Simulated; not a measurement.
NbRh:

```
Rh Nb
1.0
     4.51000    0.00000    0.00000
     0.00000    2.81300    0.00000
     0.00000    0.00000    4.80800
Rh Nb
2 2
Direct
  0.75000 0.50000 0.32800
  0.25000 0.50000 0.67200
  0.75000 0.00000 0.81800
  0.25000 0.00000 0.18200
```

Base run:

| Item | Value |
| --- | --- |
| Program | unnamed code |
| Functional | r2SCAN |
| Potentials or basis | built-in PAW |
| Cutoff | 500 eV (not typed: the program's choice for these potentials) |
| k mesh | 5 × 7 × 5 |
| Occupations | fermi-dirac, width 0.05 eV |
| Spin | no spin polarisation |
| Hubbard terms | Nb d U = 6 eV, Rh d U = 6 eV |

Its results: band gap on the k mesh none (metal or under the smearing width); pressure 17.3 GPa; largest force 0.853 eV/Å.

**Question.** The run is repeated on the same cell with these changes: hubbard terms from Nb d U = 6 eV, Rh d U = 6 eV to Nb d U = 5 eV, Rh d U = 5 eV. What comes out?

**Answer.** Band gap on the k mesh none (metal or under the smearing width); pressure 12.9 GPa; largest force 1.033 eV/Å.

Caveats: U without spin polarisation on a metal has little footing; the PAW data sets come from PBE, with cores solved anew for the run's functional, which leaves a small shift of forces and pressure; the U is typed as a test and isn't derived for this compound; forces of over 1 eV/Å show positions far from the minimum, so gaps and moduli don't describe the material at rest (some runs).

Run times: of two timed runs behind this (r2SCAN+U single point; inputs of 4 atoms), the shorter took 9.2 s of wall time and the longer 11 s, on 2 threads of Arm Neoverse V2. Launch command: `dft run input.yaml --threads 2 --pin off --max-ram 5632MiB --backend cpu --events-out ev --progress --plain --runs-dir out`. The hosts were shared, so the times are rough. The program was a development build.
